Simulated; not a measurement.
Structure: a 6-atom cell of LaOF started from a crystallographic database, at its r2SCAN minimum. It is trigonal, R-3m (No. 166); conventional cell a = 4.050 Å, c = 20.215 Å, 15.95 Å³ an atom. Around La lie 4 O at 2.41–2.42 Å and 4 F at 2.58–2.60 Å; around O lie 4 La at 2.41–2.42 Å; around F lie 4 La at 2.58–2.60 Å.

```cif
data_structure
_symmetry_space_group_name_H-M 'P 1'
_symmetry_Int_Tables_number 1
_cell_length_a 7.1323
_cell_length_b 7.1323
_cell_length_c 7.1323
_cell_angle_alpha 32.985
_cell_angle_beta 32.985
_cell_angle_gamma 32.985
_cell_volume 95.69
loop_
_atom_site_label
_atom_site_type_symbol
_atom_site_fract_x
_atom_site_fract_y
_atom_site_fract_z
_atom_site_occupancy
La1 La 0.25814 0.25814 0.25814 1
La2 La 0.74186 0.74186 0.74186 1
O1 O 0.37724 0.37724 0.37724 1
O2 O 0.62276 0.62276 0.62276 1
F1 F 0.12932 0.12932 0.12932 1
F2 F 0.87068 0.87068 0.87068 1
```

The questions ask for values computed with an electronic-structure code on this geometry. Calculated for a static, non-magnetic cell.

Task: Is there a gap with r2SCAN, and of what kind?

Result: The r2SCAN gap is direct at Γ–S₀ (0.97 of the way from Γ): 4.67 eV.

Task: Estimate the gap with LDA on 8×8×8.

Result: The LDA gap is direct at Γ–S₀ (0.97 of the way from Γ): 4.11 eV. The gap differs by -0.56 eV from r2SCAN's.

Task: What does HSE06 give for the gap (4×4×4 mesh)?

Result: The HSE06 gap is direct at Γ–S₀ (0.97 of the way from Γ): 5.85 eV. The gap differs by +1.18 eV from r2SCAN's.

Task: Estimate the gap with DDH-PBE0 on 4×4×4.

Result: DDH-PBE0 gives a direct gap of 6.84 eV at Γ–S₀ (0.97 of the way from Γ). The share of exact exchange is 0.277. The gap differs by +2.17 eV from r2SCAN's.

Task: What does PBE0 give for the gap (4×4×4 mesh)?

Result: PBE0 gives a direct gap of 6.60 eV at Γ–S₀ (0.97 of the way from Γ). The gap differs by +1.93 eV from r2SCAN's.

Task: What are ε∞ and the Born charges with r2SCAN?

Result: ε∞: 3.50 along x and y, 3.23 along z. Born charges, averaged over directions: La +3.95, O -2.44, F -1.51 e. The program notes that the ground state's band table doesn't vouch for all the bands that the response reads.

Task: Relaxed again with PBEsol, is the cell stable at the zone centre, and where do its optical modes lie?

Result: All optical modes at Γ are real, from 101 to 453 cm⁻¹ without the longitudinal term; this says nothing of other wave vectors. With the long-range field the highest mode reaches 529 cm⁻¹.

Task: What do these levels agree on?

Result: All these functionals give a gap of the same kind, direct.

Where an edge lies off the special points, it is a point of the mesh or the k point where a search put PBE's edge or least direct gap, reused for the other functionals, whose own edges may lie a little apart.

PBE's own run along the path (4.25 eV) came before the search for the edges and missed one, so it isn't listed.

Timing: 14 timed runs behind this took 4.7 to 73 s of wall time each (median 27 s), on 2 threads of AMD EPYC 7R13 (Zen 3), plus one NVIDIA H100 GPU for 8 of the runs. For example: LDA single point (6 atoms), 4.7 s on 2 threads; r2SCAN single point (6 atoms), 13 s on 2 threads; PBE relaxation (6 atoms), 24 s on 2 threads; PBEsol phonon run, 28 s on one NVIDIA H100 GPU, with 2 threads; r2SCAN relaxation (6 atoms), 31 s on 2 threads; PBE0 single point (6 atoms), 61 s on one NVIDIA H100 GPU, with 2 threads. The times give a sense of scale, and aren't a controlled comparison. The hosts were shared, so the times are rough. The program was a development build.
